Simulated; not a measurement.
# Calculated field gradients at the nuclei for WO3

The cell is a COD entry, its atoms then relaxed with PBE in this cell.

Space group P4/nmm:1 (No. 129); a = 5.5580, c = 3.7450 Å.

| site | Wyckoff | site symmetry | x | y | z |
| --- | --- | --- | --- | --- | --- |
| W | 2c | 4mm | 0.5000 | 0.0000 | 0.9935 |
| O3 | 2c | 4mm | 0.5000 | 0.0000 | 0.4989 |
| O5 | 4d | ..2/m | 0.2500 | 0.7500 | 0.0000 |

One atom of each set is listed.

Method: Kohn–Sham DFT, LDA, plane waves and PAW, scalar-relativistic, 420 eV cutoff, Γ-centred 6×6×8 k-points, Fermi–Dirac smearing 0.02 eV.

Conventions: |V_zz| ≥ |V_yy| ≥ |V_xx|, η = (V_xx − V_yy)/V_zz, C_Q = eQV_zz/h.

¹⁷O: I = 5/2, Q = -25.58 mb. Q values from Pyykkö, Mol. Phys. 116, 1328 (2018).

Question: What field gradients does the calculation give at each kind of site?

Answer: 

```csv
site,atoms,first shell,V_zz (10²¹ V/m²),η,C_Q (MHz)
W,2,6 O at 1.85–1.97 Å,-28.2,0.00,–
O3,2,"2 W at 1.85–1.89 Å, angle 180°",1.47,0.00,-0.910
O5,4,"2 W at 1.97 Å, angle 180°",4.32,0.25,-2.67
```

An axis of threefold or higher order runs through W and O3, so V_zz lies along it and η is zero. At O5 V_zz points along the line of its two bonds (within 2°).

W has no stable isotope with a ground-state quadrupole moment in the table, so no C_Q is given.

At this cell the LDA pressure is -15 GPa (principal stresses up to 23 GPa in size), so it isn't the equilibrium cell of LDA. Without spin–orbit coupling the gradients at and beside W can be off by some per cent, at some sites by more. With a gap of 0.4 eV on this mesh, the gradients can still move by some per cent as the k-mesh gets denser. The database positions were far from equilibrium, so the relaxed structure may not be the compound's real one.

The run behind this (8 atoms in its input) took 9 s of wall time on one thread of Intel Xeon 6975P-C (Granite Rapids), with a peak memory of 0.55 GiB. Launch command: `dft run input.yaml --threads 1 --pin off --max-ram 3072MiB --backend cpu --events-out ev --progress --plain --runs-dir out`. The host was shared with other jobs. The program was a development build.
